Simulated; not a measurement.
A plane-wave DFT run (scalar-relativistic PAW potentials unless the input names others): input and command.

```yaml
crystal:
  lattice:
    - [16.0, 0.0, 0.0]
    - [0.0, 14.7, 0.0]
    - [0.0, 0.0, 7.5703042008]
  atoms:
    - { symbol: Cd, position: [0.3236340434, 0.4261532174, 0.0073341308], spin: 0.3 }
    - { symbol: Cd, position: [0.5838273573, 0.4014128789, -0.0557719151], spin: 0.3 }
    - { symbol: Cd, position: [0.4341639502, 0.6341902936, 0.0072264459], spin: 0.3 }
    - { symbol: Cd, position: [0.4137776486, 0.3554788356, 0.5248407105], spin: 0.3 }
    - { symbol: Cd, position: [0.3138732642, 0.5709933837, 0.5055714102], spin: 0.3 }
    - { symbol: Cd, position: [0.6723199002, 0.34577553, 0.5726905934], spin: 0.3 }
    - { symbol: Cd, position: [0.5354326276, 0.5846849933, 0.5249310231], spin: 0.3 }
    - { symbol: Te, position: [0.2655012732, 0.4036184575, 0.3570198335], spin: 0.3 }
    - { symbol: Te, position: [0.5616883046, 0.4153415746, 0.338364853], spin: 0.3 }
    - { symbol: Te, position: [0.4229129357, 0.7002554429, 0.3569599522], spin: 0.3 }
    - { symbol: Te, position: [0.4334838916, 0.2978308172, 0.8688124439], spin: 0.3 }
    - { symbol: Te, position: [0.2758905894, 0.5950045577, 0.8648377872], spin: 0.3 }
    - { symbol: Te, position: [0.7338437913, 0.3070007718, 0.8833407928], spin: 0.3 }
    - { symbol: Te, position: [0.5912068134, 0.594897017, 0.8688419386], spin: 0.3 }
basis:
  ecutwfc: 420
kpoints:
  mp_grid: { grid: [1, 1, 5] }
hamiltonian:
  xc: pbe
scf:
  occupations: { method: fermi_dirac, width: 0.005 }
  lower_state_search: "off"
output:
  forces: true
  eigenvalues: true
  stress: true
magnetization:
  spin_polarized: true
```

```bash
dft run input.yaml --threads 4 --pin off --max-ram 11264MiB --backend cpu --events-out ev --progress --plain --runs-dir out
```

Abridged log:
```
Basis set: ecut = 420 eV, 34877 PW (Γ), exchange–correlation on 216×200×108 points (8 copies of the dense FFT grid, shifted against one another)
Bands: 154, of which v1, the nominal top of the filled ones, is band 126 counted from 1 (125 counted from 0)
Symmetry: 1 space group operations
k-points: 3 of 5 (time reversal used)
SCF iter   1: F=—  HF=-106646.820606 eV  |F-HF|=—  |Δ(HF+E_count)|=         —  Δρ=1.15e-2 (↑1.15e-2 ↓8.67e-3) dr2=9.33e0  dr2_m=9.55e-1  M=0.000 μB ∫|m|=0.217 μB  β_m=0.30  ethr=3.10e-3  ⟨swp⟩=8.5  Hψ=4118  notcnv=0  defer=40
spin=Collinear: Resta preconditioning applied to the charge; magnetization (m = ρ↑ − ρ↓) channel mixes plain (no charge-response kernel on spin).
SCF iter   2: F=—  HF=-106644.759884 eV  |F-HF|=—  |Δ(HF+E_count)|=    2.06e0  Δρ=6.88e-3 (↑6.88e-3 ↓6.27e-3) dr2=1.99e0  dr2_m=4.79e-1  M=0.000 μB ∫|m|=0.163 μB  β_m=0.30  ethr=3.10e-3  ⟨swp⟩=3.0  Hψ=1248  notcnv=0  defer=116
SCF iter   3: F=—  HF=-106644.319993 eV  |F-HF|=—  |Δ(HF+E_count)|=   4.40e-1  Δρ=4.59e-3 (↑4.10e-3 ↓4.59e-3) dr2=3.10e-1  dr2_m=2.42e-1  M=0.000 μB ∫|m|=0.117 μB  β_m=0.30  ethr=7.89e-4  ⟨swp⟩=3.0  Hψ=1315  notcnv=0  defer=116
SCF iter   4: F=—  HF=-106644.300960 eV  |F-HF|=—  |Δ(HF+E_count)|=   1.90e-2  Δρ=2.89e-3 (↑2.77e-3 ↓2.89e-3) dr2=3.80e-2  dr2_m=1.21e-1  M=0.000 μB ∫|m|=0.090 μB  β_m=0.30  ethr=1.23e-4  ⟨swp⟩=3.2  Hψ=1358  notcnv=0  defer=116
SCF iter   5: F=—  HF=-106644.314070 eV  |F-HF|=—  |Δ(HF+E_count)|=   1.31e-2  Δρ=1.97e-3 (↑1.97e-3 ↓1.93e-3) dr2=4.17e-3  dr2_m=6.09e-2  M=0.000 μB ∫|m|=0.069 μB  β_m=0.30  ethr=1.51e-5  ⟨swp⟩=3.3  Hψ=1362  notcnv=0  defer=116
SCF iter   6: F=—  HF=-106644.320232 eV  |F-HF|=—  |Δ(HF+E_count)|=   6.16e-3  Δρ=1.39e-3 (↑1.39e-3 ↓1.36e-3) dr2=7.69e-4  dr2_m=3.06e-2  M=0.000 μB ∫|m|=0.052 μB  β_m=0.30  ethr=1.65e-6  ⟨swp⟩=3.0  Hψ=1248  notcnv=0  defer=116
Mixer restart at iter 6: flushing history
spin-set hold released at iteration 6 (site moments contracting): the magnetisation degrees of freedom join the quasi-Newton model from the next iteration; the mixer history was flushed
SCF iter   7: F=—  HF=-106644.323071 eV  |F-HF|=—  |Δ(HF+E_count)|=   2.84e-3  Δρ=9.78e-4 (↑9.75e-4 ↓9.78e-4) dr2=3.48e-4  dr2_m=1.54e-2  M=0.000 μB ∫|m|=0.040 μB  β_m=0.65  ethr=3.05e-7  ⟨swp⟩=2.0  Hψ=1009  notcnv=0  defer=116
SCF iter   8: F=—  HF=-106644.326175 eV  |F-HF|=—  |Δ(HF+E_count)|=   3.10e-3  Δρ=5.00e-5 (↑5.00e-5 ↓2.85e-5) dr2=2.57e-4  dr2_m=5.75e-6  M=0.000 μB ∫|m|=0.006 μB  β_m=0.55  ethr=1.38e-7  ⟨swp⟩=2.5  Hψ=1763  notcnv=0  defer=116
SCF iter   9: F=—  HF=-106644.326116 eV  |F-HF|=—  |Δ(HF+E_count)|=   5.91e-5  Δρ=1.51e-5 (↑1.28e-5 ↓1.51e-5) dr2=7.86e-6  dr2_m=2.51e-6  M=0.000 μB ∫|m|=0.004 μB  β_m=0.62  ethr=1.02e-7  ⟨swp⟩=2.0  Hψ=1150  notcnv=0  defer=116
SCF iter  10: F=—  HF=-106644.326144 eV  |F-HF|=—  |Δ(HF+E_count)|=   2.83e-5  Δρ=7.59e-6 (↑5.78e-6 ↓7.59e-6) dr2=1.27e-6  dr2_m=5.76e-7  M=0.000 μB ∫|m|=0.002 μB  β_m=0.74  ethr=3.12e-9  ⟨swp⟩=2.0  Hψ=1279  notcnv=0  defer=116
SCF iter  11: F=—  HF=-106644.326146 eV  |F-HF|=—  |Δ(HF+E_count)|=   1.78e-6  Δρ=3.35e-6 (↑3.35e-6 ↓2.08e-6) dr2=8.00e-7  dr2_m=4.78e-8  M=0.000 μB ∫|m|=0.001 μB  β_m=0.66  ethr=5.04e-10  ⟨swp⟩=2.0  Hψ=1354  notcnv=0  defer=116
SCF iter  12: F=-106644.326146 eV  HF=-106644.326146 eV  |F-HF|=6.93e-9  |Δ(HF+E_count)|=   2.45e-8  Δρ=6.60e-7 (↑6.60e-7 ↓5.11e-7) dr2=3.35e-8  dr2_m=3.12e-9  M=0.000 μB ∫|m|=0.000 μB  β_m=0.63  ethr=3.97e-11  ⟨swp⟩=16.3  Hψ=4906  notcnv=0
SCF iter  13: F=-106644.326146 eV  HF=-106644.326146 eV  |F-HF|=1.66e-9  |Δ(HF+E_count)|=   1.26e-8  Δρ=2.80e-7 (↑2.80e-7 ↓2.28e-7) dr2=4.15e-9  dr2_m=7.25e-10  M=0.000 μB ∫|m|=0.000 μB  β_m=0.65  ethr=1.33e-11  ⟨swp⟩=2.0  Hψ=2144  notcnv=0
SCF iter  14: F=-106644.326146 eV  HF=-106644.326146 eV  |F-HF|=3.20e-10  |Δ(HF+E_count)|=   3.96e-9  Δρ=9.88e-8 (↑9.88e-8 ↓8.68e-8) dr2=3.34e-10  dr2_m=1.03e-10  M=0.000 μB ∫|m|=0.000 μB  ethr=1.65e-12  ⟨swp⟩=1.2  Hψ=2183  notcnv=0
WARN: the starting moments were not kept: the SCF closed with an absolute magnetisation of 4.4e-5 μB, where they sum to 4.2 μB in size (14 sites). That is at most 0.1 of that sum. Measured as dr2_m measures the in/out step, that magnetisation stands 1.6e-11 eV from none, at or under the dr2_threshold of 1.0e-7 eV: it is no larger than a step whose dr2_m would equal this threshold. The system may hold no moment; this SCF shows only that its start led to no more than that. To try another start: raise the starting moments (crystal.atoms[].spin, magnetization.per_species, magnetization.initial_mag ...
SCF 1 converged in 14 iterations: F = -106644.326146 eV  dr2 = 3.34e-10
SCF converged after 14 iterations
Magnetization: 0.0000 μB (126.0000 up, 126.0000 down)
Absolute magnetization: 0.0000 μB (∫|ρ↑−ρ↓|, with the PAW one-centre terms)
Spin contamination: 0.0000 ħ² per cell (⟨S²⟩ above its minimum at these occupations)
Per-site moments (μB) at R_I (Å): [(-7.05344684e-7, 1.14813613), (-9.24314618e-7, 1.15940192), (-7.04584060e-7, 1.14795994), (-6.44287691e-7, 1.13704993), (-7.21173631e-7, 1.15874929), (-6.05671533e-7, 1.07760178), (-6.42469154e-7, 1.13697116), (1.51539447e-6, 1.14784855), (9.71559370e-7, 1.11648205), (1.50329572e-6, 1.14792851), (1.33922265e-6, 1.13704993), (1.33604603e-6, 1.15874929), (2.13876239e-6, 1.07760178), (1.34188774e-6, 1.13697116)]
Free energy (F): -106644.326146 eV
Harris-Foulkes:  -106644.326146 eV  (|F-HF|=3.20e-10)
Internal energy: -106644.326146 eV  (E = F + TS)
E sigma→0 (E₀):  -106644.326146 eV
Fermi energy:    -0.955326 eV
--- Forces (eV/Å), atoms counted from 1 ---
  atom   1  Cd     0.00170799     0.00003775     0.00699672
  atom   2  Cd    -0.00374011     0.00222352     0.00523176
  atom   3  Cd     0.00091811    -0.00137379     0.00697632
  atom   4  Cd    -0.00333293    -0.00005695    -0.00467419
  atom   5  Cd     0.00186053    -0.00093314    -0.00540067
  atom   6  Cd     0.00734853    -0.00429282     0.00640663
  atom   7  Cd    -0.00164822     0.00295515    -0.00466218
  atom   8  Te    -0.00234153     0.00200633     0.00181232
  atom   9  Te    -0.00150169     0.00094800    -0.00524327
  atom  10  Te    -0.00285110     0.00089393     0.00180358
  atom  11  Te     0.00003476    -0.00129269    -0.00212896
  atom  12  Te    -0.00130318     0.00063497    -0.00211556
  atom  13  Te     0.00370190    -0.00217159    -0.00298449
  atom  14  Te     0.00114448     0.00042266    -0.00201859
--- Stress (GPa, compression-positive) ---
        0.003119      -0.001744      -0.000107
       -0.001744       0.001652       0.000086
       -0.000107       0.000086      -0.002611
  P = ⅓ Tr σ = 0.0007 GPa (0.007 kbar)
```

Apart from outputs, empty bands and the relaxation, which only the reference makes, the input differs from a reference run on usual settings in scf.occupations.method: "gaussian" → "fermi_dirac"; scf.occupations.width: 0.05 → 0.005. The reference, at the same geometry, ended its own course with pressure 0.00 GPa (averaged over a cell that holds vacuum), largest force 0.011 eV/Å, gap on the mesh 1.63 eV. This run converged in 14 SCF iterations with an energy at zero smearing within 0.01 meV/atom of the reference's, pressure 0.00 GPa (averaged over a cell that holds vacuum), largest force 0.011 eV/Å, gap on the mesh 1.63 eV.

The run took 44 s on 4 threads of Intel(R) Xeon(R) Platinum 8488C (Sapphire Rapids), on a shared host, peak memory 5 GiB.